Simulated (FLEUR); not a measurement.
# Hf3Ge (I4/mmm) in FLEUR: notebook

Runs on Hf3Ge. Level: LDA. Tasks: band structure, equation of state.

Program: FLEUR MaX-R8.1 (later development tree). These are calculated values, not measurements. Logs are shortened: lines on timing, memory, paths and dates and some standing lists are left out, and cuts for length are marked.

### Step 1. Starting point

It takes space group I4/mmm (No. 139, tetragonal). The conventional cell has a = 4.188 Å, b = 4.188 Å, c = 9.276 Å, α = 90.00°, β = 90.00°, γ = 90.00°. Hf (site symmetry 4/mmm) has 4 Ge at 2.96 Å and 8 Hf at 3.12 Å as nearest neighbours. Hf (site symmetry -4m2) is surrounded by 8 Hf at 2.96 to 3.12 Å and 4 Ge at 3.12 Å. Around Ge (site symmetry 4/mmm) lie 12 Hf at 2.96 to 3.12 Å.

The cell comes from a database or a generator and needn't be the stable form of this composition.

### Step 2. Band structure, LDA

Input file inp.xml:

```xml
<?xml version="1.0" encoding="UTF-8" standalone="no"?>
<fleurInput fleurInputVersion="0.39">
   <comment>
      Hf3Ge                                                                                               
   </comment>
   <calculationSetup>
      <cutoffs Kmax="4.22" Gmax="13.1" GmaxXC="13.1" numbands="0"/>
      <scfLoop itmax="60" minDistance="0.00001" maxIterBroyd="15" imix="Anderson" alpha="0.05" precondParam="0.0" spinf="2.0" sdNocoIR="T"/>
      <coreElectrons ctail="T" frcor="F" kcrel="0" coretail_lmax="0"/>
      <xcFunctional name="vwn" relativisticCorrections="F"/>
      <magnetism jspins="1"/>
      <soc l_soc="F" theta="0.0" phi="0.0" spav="F"/>
      <expertModes spex="0" secvar="F"/>
      <geometryOptimization l_f="F" forcealpha="1.0" forcemix="BFGS" epsdisp="0.00001" epsforce="0.00001"/>
      <ldaU l_linMix="F" mixParam="0.05" spinf="1.0"/>
   </calculationSetup>
   <cell>
      <bzIntegration valenceElectrons="100.0" mode="hist" fermiSmearingEnergy="0.00183747">
         <kPointListSelection listName="default-1"/>
         <!-- k-points included here -->
         <xi:include xmlns:xi="http://www.w3.org/2001/XInclude" href="kpts.xml"> </xi:include>
      </bzIntegration>
      <!-- symmetry operations included here -->
      <xi:include xmlns:xi="http://www.w3.org/2001/XInclude" href="sym.xml"> </xi:include>
      <bulkLattice scale="1.0">
         <bravaisMatrix>
[... 36 lines left out ...]
         <lo type="HELO" l="2" n="4" eDeriv="1"/>
         <lo type="SCLO" l="3" n="4" eDeriv="2"/>
      </species>
   </atomSpecies>
   <atomGroups>
      <atomGroup species="Hafnium (Hf)">
         <relPos label="                   1">1.000/2.000 1.000/2.000 .0000000000</relPos>
         <force calculate="T" relaxXYZ="TTT"/>
      </atomGroup>
      <atomGroup species="Hafnium (Hf)">
         <relPos label="                   2">1.000/4.000 -1.000/4.000 1.000/2.000</relPos>
         <relPos label="                   3">-1.000/4.000 1.000/4.000 1.000/2.000</relPos>
         <force calculate="T" relaxXYZ="TTT"/>
      </atomGroup>
      <atomGroup species="Germanium (Ge)">
         <relPos label="                   4">.0000000000 .0000000000 .0000000000</relPos>
         <force calculate="T" relaxXYZ="TTT"/>
      </atomGroup>
   </atomGroups>
   <output dos="F" band="F" slice="F">
      <checks vchk="F" cdinf="F"/>
      <bandDOS minEnergy="-.5*Htr" maxEnergy="0.5*Htr" sigma="0.015" storeEVData="T"/>
      <vacuumDOS vacdos="F" integ="F" star="F" nstars="0" locx1="0.0" locy1="0.0" locx2="0.0" locy2="0.0" nstm="0" tworkf="0.0"/>
      <unfoldingBand unfoldBand="F" supercellX="1" supercellY="1" supercellZ="1"/>
      <plotting iplot="0" polar="F">
         <plot TwoD="T" vec1="  1.0  0.0  0.0" vec2="  0.0  1.0  0.0" vec3="  0.0  0.0  1.0" zero="  0.0  0.0  0.0" file="plot"/>
      </plotting>
      <chargeDensitySlicing numkpt="0" minEigenval="0.0" maxEigenval="0.0" nnne="0" pallst="F"/>
      <specialOutput eonly="F"/>
      <moessbauerParams electricFieldGradient="T" isomerShift="T" coreHyperfine="T" valenceHyperfine="T"/>
      <magneticCircularDichroism mcd="F" energyLo="-10.0" energyUp="0.0"/>
   </output>
  <!-- We include the file relax.xml here to enable relaxations (see documentation) -->
  <xi:include xmlns:xi="http://www.w3.org/2001/XInclude" href="relax.xml"> <xi:fallback/> </xi:include>
</fleurInput>
```

Input file crystal.txt:

```
Hf3Ge
&input cartesian=F /
-2.0939740000  2.0939740000  4.6380700000
2.0939740000  -2.0939740000  4.6380700000
2.0939740000  2.0939740000  -4.6380700000
1.8897261246
1.0 1.0 1.0

4
72 0.5000000000  0.5000000000  0.0000000000
72 0.2500000000  0.7500000000  0.5000000000
72 0.7500000000  0.2500000000  0.5000000000
32 0.0000000000  0.0000000000  0.0000000000

&kpt div1=9 div2=9 div3=9 gamma=T /
```

Input file inp.xml (bands):

```
<?xml version="1.0" encoding="UTF-8" standalone="no"?>
<fleurInput fleurInputVersion="0.39">
   <comment>
      Hf3Ge                                                                                               
   </comment>
   <calculationSetup>
      <cutoffs Kmax="4.22" Gmax="13.1" GmaxXC="13.1" numbands="0"/>
      <scfLoop itmax="60" minDistance="0.00001" maxIterBroyd="15" imix="Anderson" alpha="0.05" precondParam="0.0" spinf="2.0" sdNocoIR="T"/>
      <coreElectrons ctail="T" frcor="F" kcrel="0" coretail_lmax="0"/>
      <xcFunctional name="vwn" relativisticCorrections="F"/>
      <magnetism jspins="1"/>
      <soc l_soc="F" theta="0.0" phi="0.0" spav="F"/>
      <expertModes spex="0" secvar="F"/>
      <geometryOptimization l_f="F" forcealpha="1.0" forcemix="BFGS" epsdisp="0.00001" epsforce="0.00001"/>
      <ldaU l_linMix="F" mixParam="0.05" spinf="1.0"/>
   </calculationSetup>
   <cell>
      <bzIntegration valenceElectrons="100.0" mode="hist" fermiSmearingEnergy="0.00183747">
         <kPointListSelection listName="path-1"/>
         <!-- k-points included here -->
         <xi:include xmlns:xi="http://www.w3.org/2001/XInclude" href="kpts.xml"> </xi:include>
      </bzIntegration>
      <!-- symmetry operations included here -->
      <xi:include xmlns:xi="http://www.w3.org/2001/XInclude" href="sym.xml"> </xi:include>
      <bulkLattice scale="1.0">
[... 37 lines left out ...]
         <lo type="HELO" l="2" n="4" eDeriv="1"/>
         <lo type="SCLO" l="3" n="4" eDeriv="2"/>
      </species>
   </atomSpecies>
   <atomGroups>
      <atomGroup species="Hafnium (Hf)">
         <relPos label="                   1">1.000/2.000 1.000/2.000 .0000000000</relPos>
         <force calculate="T" relaxXYZ="TTT"/>
      </atomGroup>
      <atomGroup species="Hafnium (Hf)">
         <relPos label="                   2">1.000/4.000 -1.000/4.000 1.000/2.000</relPos>
         <relPos label="                   3">-1.000/4.000 1.000/4.000 1.000/2.000</relPos>
         <force calculate="T" relaxXYZ="TTT"/>
      </atomGroup>
      <atomGroup species="Germanium (Ge)">
         <relPos label="                   4">.0000000000 .0000000000 .0000000000</relPos>
         <force calculate="T" relaxXYZ="TTT"/>
      </atomGroup>
   </atomGroups>
   <output dos="F" band="T" slice="F">
      <checks vchk="F" cdinf="F"/>
      <bandDOS minEnergy="-.5*Htr" maxEnergy="0.5*Htr" sigma="0.015" storeEVData="T"/>
      <vacuumDOS vacdos="F" integ="F" star="F" nstars="0" locx1="0.0" locy1="0.0" locx2="0.0" locy2="0.0" nstm="0" tworkf="0.0"/>
      <unfoldingBand unfoldBand="F" supercellX="1" supercellY="1" supercellZ="1"/>
      <plotting iplot="0" polar="F">
         <plot TwoD="T" vec1="  1.0  0.0  0.0" vec2="  0.0  1.0  0.0" vec3="  0.0  0.0  1.0" zero="  0.0  0.0  0.0" file="plot"/>
      </plotting>
      <chargeDensitySlicing numkpt="0" minEigenval="0.0" maxEigenval="0.0" nnne="0" pallst="F"/>
      <specialOutput eonly="F"/>
      <moessbauerParams electricFieldGradient="T" isomerShift="T" coreHyperfine="T" valenceHyperfine="T"/>
      <magneticCircularDichroism mcd="F" energyLo="-10.0" energyUp="0.0"/>
   </output>
  <!-- We include the file relax.xml here to enable relaxations (see documentation) -->
  <xi:include xmlns:xi="http://www.w3.org/2001/XInclude" href="relax.xml"> <xi:fallback/> </xi:include>
</fleurInput>
```

Potentials or basis: all-electron, FLAPW.

Launch:

```sh
$ inpgen -f crystal.txt -profile fastHighL
$ # inp.xml edited to the form shown
$ fleur_MPI
$ fleur_MPI   # second run, on inp.xml (bands)
```

The program printed:

```text
Welcome to FLEUR        (www.flapw.de)
      MaX-Release 8.1          (www.max-centre.eu)

 ========== k-point set info ==========
 Selected k-point list: default-1
 k-point list type: mesh
 9 x 9 x 9
 Number of k points: 75

 ------------Calculation Setup---------------------------
 Number of MPI-tasks      :            1
 Number of PE/node        :            1
 Number of OMP-threads    :            1
 Most efficient MPI parallelization for:
           1           3           5          15          25          75
 Additional eigenvalue parallelization possible
 Number of basis functions:          876
 Approximate size of matrices (H+S) per k-point:         0.011 GB
 --------------------------------------------------------
 Iteration:     1   Distance:       9.71734698 me/bohr^3
 Iteration:     2   Distance:       8.78399228 me/bohr^3
 Iteration:     3   Distance:       5.03500445 me/bohr^3
 Iteration:     4   Distance:       2.53436656 me/bohr^3
 Iteration:     5   Distance:       2.26665723 me/bohr^3
 Iteration:     6   Distance:       0.77698762 me/bohr^3
 Iteration:     7   Distance:       0.34082060 me/bohr^3
 Iteration:     8   Distance:       0.19742627 me/bohr^3
 Iteration:     9   Distance:       0.06693610 me/bohr^3
 Iteration:    10   Distance:       0.06155645 me/bohr^3
 Iteration:    11   Distance:       0.01773393 me/bohr^3
 Iteration:    12   Distance:       0.00686327 me/bohr^3
 Iteration:    13   Distance:       0.00371336 me/bohr^3
 Iteration:    14   Distance:       0.00093497 me/bohr^3
 Iteration:    15   Distance:       0.00027116 me/bohr^3
 Iteration:    16   Distance:       0.00022907 me/bohr^3
 Iteration:    17   Distance:       0.00014366 me/bohr^3
 Iteration:    18   Distance:       0.00005168 me/bohr^3
 Iteration:    19   Distance:       0.00002816 me/bohr^3
 Iteration:    20   Distance:       0.00001023 me/bohr^3
 Iteration:    21   Distance:       0.00000378 me/bohr^3

 ********************************************************************
 Run finished successfully
 Stop message:
   all done
 ********************************************************************
```

It took 8.9 min on 1 thread of Arm Neoverse V2, shared host; peak memory 0.13 GiB.

Results:

- Free energy: -1288806.8188 eV
- Band gap along the path: none (metal or under the smearing width)
- Valence electrons inside the program's atomic spheres: Hf 23.93, 24.00; Ge 20.37 (radii Hf 2.59, Ge 2.32 bohr)

Levels at the corners of the path, in eV from the Fermi level:
```csv
point,band 48,band 49,band 50,band 51,band 52,band 53
Γ,-1.60,-0.88,-0.39,0.17,0.46,0.46
X,-2.48,-0.78,0.16,0.22,0.52,1.57
Y,-2.12,-0.47,-0.03,-0.03,0.54,1.27
S,-1.26,-1.00,0.36,0.67,0.77,1.34
Γ,-1.60,-0.88,-0.39,0.17,0.46,0.46
Z,-1.71,-1.18,-0.58,-0.58,-0.15,1.24
S1,-1.26,-1.00,0.36,0.67,0.77,1.34
N,-1.54,-0.55,0.29,0.80,0.94,1.19
P,-1.47,-1.47,-0.19,0.44,0.44,1.79
Y1,-2.12,-0.47,-0.03,-0.03,0.54,1.27
Z,-1.71,-1.18,-0.58,-0.58,-0.15,1.24
X,-2.48,-0.78,0.16,0.22,0.52,1.57
P,-1.47,-1.47,-0.19,0.44,0.44,1.79
```

Core levels (eV from the Fermi level):
| atom | levels |
| --- | --- |
| 1 Hf | 1s1/2 -65140.8, 2s1/2 -11130.5, 2p1/2 -10633.2, 2p3/2 -9442.6, 3s1/2 -2531.7, 3p1/2 -2310.9, 3p3/2 -2055.8, 4s1/2 -505.5, 3d3/2 -1681.0, 3d5/2 -1625.3, 4p1/2 -415.0, 4p3/2 -356.4, 4d3/2 -207.6, 4d5/2 -196.8 |
| 2 Hf | 1s1/2 -65140.5, 2s1/2 -11130.2, 2p1/2 -10633.0, 2p3/2 -9442.3, 3s1/2 -2531.5, 3p1/2 -2310.7, 3p3/2 -2055.6, 4s1/2 -505.2, 3d3/2 -1680.7, 3d5/2 -1625.0, 4p1/2 -414.8, 4p3/2 -356.2, 4d3/2 -207.3, 4d5/2 -196.6 |
| 3 Hf | 1s1/2 -65140.5, 2s1/2 -11130.2, 2p1/2 -10633.0, 2p3/2 -9442.3, 3s1/2 -2531.5, 3p1/2 -2310.7, 3p3/2 -2055.6, 4s1/2 -505.2, 3d3/2 -1680.7, 3d5/2 -1625.0, 4p1/2 -414.8, 4p3/2 -356.2, 4d3/2 -207.3, 4d5/2 -196.6 |
| 4 Ge | 1s1/2 -10933.1, 2s1/2 -1363.9, 2p1/2 -1214.0, 2p3/2 -1182.2 |

Caveat: spin-orbit coupling is left out, which moves the levels of the heavy elements.

### Step 3. Equation of state, LDA, 19.12 Å³/atom (volume scaled by 0.94)

Changes to inp.xml since step 2:

```diff
@@ -6,3 +6,3 @@
    <calculationSetup>
-      <cutoffs Kmax="4.22" Gmax="13.1" GmaxXC="13.1" numbands="0"/>
+      <cutoffs Kmax="4.36" Gmax="13.5" GmaxXC="13.5" numbands="0"/>
       <scfLoop itmax="60" minDistance="0.00001" maxIterBroyd="15" imix="Anderson" alpha="0.05" precondParam="0.0" spinf="2.0" sdNocoIR="T"/>
@@ -24,3 +24,3 @@
       <xi:include xmlns:xi="http://www.w3.org/2001/XInclude" href="sym.xml"> </xi:include>
-      <bulkLattice scale="1.0">
+      <bulkLattice scale="0.9795861087">
          <bravaisMatrix>
@@ -34,3 +34,3 @@
       <species name="Hafnium (Hf)" element="Hf" atomicNumber="72">
-         <mtSphere radius="2.59" gridPoints="857" logIncrement="0.016"/>
+         <mtSphere radius="2.51" gridPoints="857" logIncrement="0.016"/>
          <atomicCutoffs lmax="10" lnonsphr="10"/>
@@ -49,3 +49,3 @@
       <species name="Germanium (Ge)" element="Ge" atomicNumber="32">
-         <mtSphere radius="2.32" gridPoints="767" logIncrement="0.016"/>
+         <mtSphere radius="2.25" gridPoints="767" logIncrement="0.016"/>
          <atomicCutoffs lmax="9" lnonsphr="9"/>
```

Potentials or basis: all-electron, FLAPW.

Launch:

```sh
$ inpgen -f crystal.txt -profile fastHighL
$ # inp.xml edited to the form shown
$ fleur_MPI
```

Wall time 8.7 min (1 thread of Arm Neoverse V2, shared host); peak memory 0.14 GiB.

Results (log left out):

| Quantity | Value |
| --- | --- |
| Free energy | -1288806.9753 eV |
| Band gap on the k mesh | none (metal or under the smearing width) |
| Valence electrons inside the program's atomic spheres | Hf 23.81, 23.88; Ge 20.24 (radii Hf 2.51, Ge 2.25 bohr) |

### Step 4. Equation of state, LDA, 19.52 Å³/atom (volume scaled by 0.96)

Changes to inp.xml since step 3:

```diff
@@ -24,3 +24,3 @@
       <xi:include xmlns:xi="http://www.w3.org/2001/XInclude" href="sym.xml"> </xi:include>
-      <bulkLattice scale="0.9795861087">
+      <bulkLattice scale="0.9864848297">
          <bravaisMatrix>
```

Launch:

```sh
$ inpgen -f crystal.txt -profile fastHighL
$ # inp.xml edited to the form shown
$ fleur_MPI
```

Wall time 9.1 min (1 thread of Arm Neoverse V2, shared host); peak memory 0.14 GiB.

Results (log left out):

```yaml
Free_energy: -1288806.9459 eV
Band_gap_on_the_k_mesh: none (metal or under the smearing width)
Valence_electrons_inside_the_program's_atomic_spheres: Hf 23.78, 23.84; Ge 20.22 (radii Hf 2.51, Ge 2.25 bohr)
```

### Step 5. Equation of state, LDA, 20.34 Å³/atom

Changes to inp.xml since step 4:

```diff
@@ -24,3 +24,3 @@
       <xi:include xmlns:xi="http://www.w3.org/2001/XInclude" href="sym.xml"> </xi:include>
-      <bulkLattice scale="0.9864848297">
+      <bulkLattice scale="1.0000000000">
          <bravaisMatrix>
```

Launch:

```sh
$ inpgen -f crystal.txt -profile fastHighL
$ # inp.xml edited to the form shown
$ fleur_MPI
```

Run time: 10 min. Hardware: 1 thread of Arm Neoverse V2, shared host; peak memory 0.14 GiB.

Results (log left out):

* Free energy: -1288806.8172 eV
* Band gap on the k mesh: none (metal or under the smearing width)
* Valence electrons inside the program's atomic spheres: Hf 23.72, 23.78; Ge 20.18 (radii Hf 2.51, Ge 2.25 bohr)

### Step 6. Equation of state, LDA, 21.15 Å³/atom (volume scaled by 1.04)

Changes to inp.xml since step 5:

```diff
@@ -24,3 +24,3 @@
       <xi:include xmlns:xi="http://www.w3.org/2001/XInclude" href="sym.xml"> </xi:include>
-      <bulkLattice scale="1.0000000000">
+      <bulkLattice scale="1.0131594038">
          <bravaisMatrix>
```

Potentials or basis: all-electron, FLAPW.

Launch:

```sh
$ inpgen -f crystal.txt -profile fastHighL
$ # inp.xml edited to the form shown
$ fleur_MPI
```

It took 11 min on 1 thread of Arm Neoverse V2, shared host; peak memory 0.14 GiB.

Results (log left out):

| Property | Result |
| --- | --- |
| Free energy | -1288806.6100 eV |
| Band gap on the k mesh | none (metal or under the smearing width) |
| Valence electrons inside the program's atomic spheres | Hf 23.67, 23.73; Ge 20.15 (radii Hf 2.51, Ge 2.25 bohr) |

### Step 7. Equation of state, LDA, 21.56 Å³/atom (volume scaled by 1.06)

Changes to inp.xml since step 6:

```diff
@@ -24,3 +24,3 @@
       <xi:include xmlns:xi="http://www.w3.org/2001/XInclude" href="sym.xml"> </xi:include>
-      <bulkLattice scale="1.0131594038">
+      <bulkLattice scale="1.0196128224">
          <bravaisMatrix>
```

Launch:

```sh
$ inpgen -f crystal.txt -profile fastHighL
$ # inp.xml edited to the form shown
$ fleur_MPI
```

Run time: 11 min. Hardware: 1 thread of Arm Neoverse V2, shared host; peak memory 0.15 GiB.

The run converged. Its results:

| Quantity | Value |
| --- | --- |
| Free energy | -1288806.4819 eV |
| Band gap on the k mesh | none (metal or under the smearing width) |
| Valence electrons inside the program's atomic spheres | Hf 23.64, 23.70; Ge 20.13 (radii Hf 2.51, Ge 2.25 bohr) |

### Step 8. Equation of state, LDA

This step only gathers the single runs of the series.

What came out:

```
Equilibrium volume                        : 18.87 Å³/atom (rough: see the caveat)
Bulk modulus at fixed shape and positions : 130 GPa (rough)
```

Energy against volume, from the lowest point:
| volume (Å³/atom) | energy (meV/atom) |
| --- | --- |
| 19.116 | 0.00 |
| 19.523 | 7.35 |
| 20.337 | 39.54 |
| 21.150 | 91.32 |
| 21.557 | 123.35 |

Caveat: the minimum lies near or beyond the end of the volumes run; the cell was scaled at fixed shape and fractional positions, which overstates the stiffness of a crystal with free parameters, most of all of layers and chains.
